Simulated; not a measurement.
**Vibrations of CaAlSiH (P3m1) by finite displacements**

```yaml
crystal:
  lattice:
    - [4.12384, 0.00000, 0.00000]
    - [-2.06192, 3.57135, 0.00000]
    - [0.00000, 0.00000, 4.55090]
  atoms:
    - { symbol: Ca, position: [0.00000, 0.00000, 0.00470] }
    - { symbol: Al, position: [0.66667, 0.33333, 0.46220] }
    - { symbol: Si, position: [0.33333, 0.66667, 0.56553] }
    - { symbol: H, position: [0.66667, 0.33333, 0.07427] }
```

Level of theory, where no other is named: PBEsol, all-electron LAPW, scalar-relativistic. k mesh 10×10×8, fixed occupations, basis error target 0.5 meV/atom. The cell was relaxed by PAW under this functional, which moved its volume by -4 % from the database entry's. This phase needn't be the one found at ambient conditions.

Atoms are displaced by 0.01 Å in the primitive cell, which gives the zone-centre modes alone. Negative values stand for unstable modes. The zone centre has no LO-TO term.

**Question.** Is the structure dynamically stable at these wave vectors?

**Answer.** Yes, no mode is unstable there; wave vectors off this mesh aren't tested.

**Question.** How do the optical zone-centre modes decompose, and which are active?

**Answer.** Point group 3m: Γ_opt = 3E + 3A1.

```
label     meV      activity     mostly
    E   22.53  IR and Raman  Ca (58 %)
   A1   22.92  IR and Raman  Si (63 %)
   A1   29.42  IR and Raman  Al (69 %)
    E   55.00  IR and Raman  Al (53 %)
    E   92.90  IR and Raman   H (99 %)
   A1  146.86  IR and Raman   H (98 %)
```

**Question.** How well do frozen-core PAW files reproduce these all-electron values?

**Answer.** With a cutoff of 420 eV and displacements of 0.0025 Å, the r.m.s. difference over the modes is 1.0 cm⁻¹; the largest difference is 1187.3 (PAW) against 1184.5 cm⁻¹ (LAPW).

**Question.** The cell is scaled evenly to 65.684 and 68.365 Å³ (from 67.024), with free atoms relaxed and the shape held, so these aren't the values under hydrostatic pressure. What are the mode Grüneisen parameters γ = −d ln ω/d ln V?

**Answer.** For the highest mode, 1190.3 cm⁻¹ in the small cell and 1182.0 in the large one give γ ≈ 0.17. From the change of the dynamical matrix on each mode:

```csv
point,cm⁻¹,γ
Gamma,181.8,2.12
Gamma,184.9,1.55
Gamma,237.3,0.61
Gamma,443.6,1.31
Gamma,749.3,1.28
Gamma,1184.5,0.18
```

**Question.** Linear response on PAW files adds the field. What are the dielectric tensor, the Born charges and the LO shift?

**Answer.** ε∞ = (15.87, 15.87, 14.52) along x, y, z with local fields. Born charges (xx, yy, zz): Ca1 (2.16, 2.16, 2.18); Al2 (2.24, 2.24, 1.65); Si3 (-2.96, -2.96, -2.18); H4 (-1.44, -1.44, -1.65). For q along x the macroscopic field gives longitudinal modes at 194.3 (from 181.9), 467.0 (from 443.9), 811.2 (from 748.8) cm⁻¹. For q along z the macroscopic field gives longitudinal modes at 224.5 (from 185.1), 237.8 (from 237.3), 1244.6 (from 1187.3) cm⁻¹. Without the field the optical modes lie at 181.9 (E), 185.1 (A1), 237.3 (A1), 443.9 (E), 748.8 (E), 1187.3 (A1) cm⁻¹. With the ions free to follow the field, the program's ε₀ is (23.52, 23.52, 23.60).

Limits of these numbers: zone-boundary modes aren't tested; the gap is tiny at this level, and band order or a closed gap can change these values; the frozen-core PAW files of the compared runs were fitted under PBE, their cores solved anew for this functional; field response not resolved by the mesh; semilocal gaps are low, and ε∞ tends to come out large.

Cost: 3 of the runs behind this (PBEsol phonon) took 77 s to 13 min of wall time each, on one thread of Intel Xeon 6975P-C (Granite Rapids). Launch command: `dft run input.yaml --threads 1 --pin off --max-ram 3072MiB --backend cpu --events-out ev --progress --plain --runs-dir out`. The hosts were shared, so the times are rough. The program was a development build.
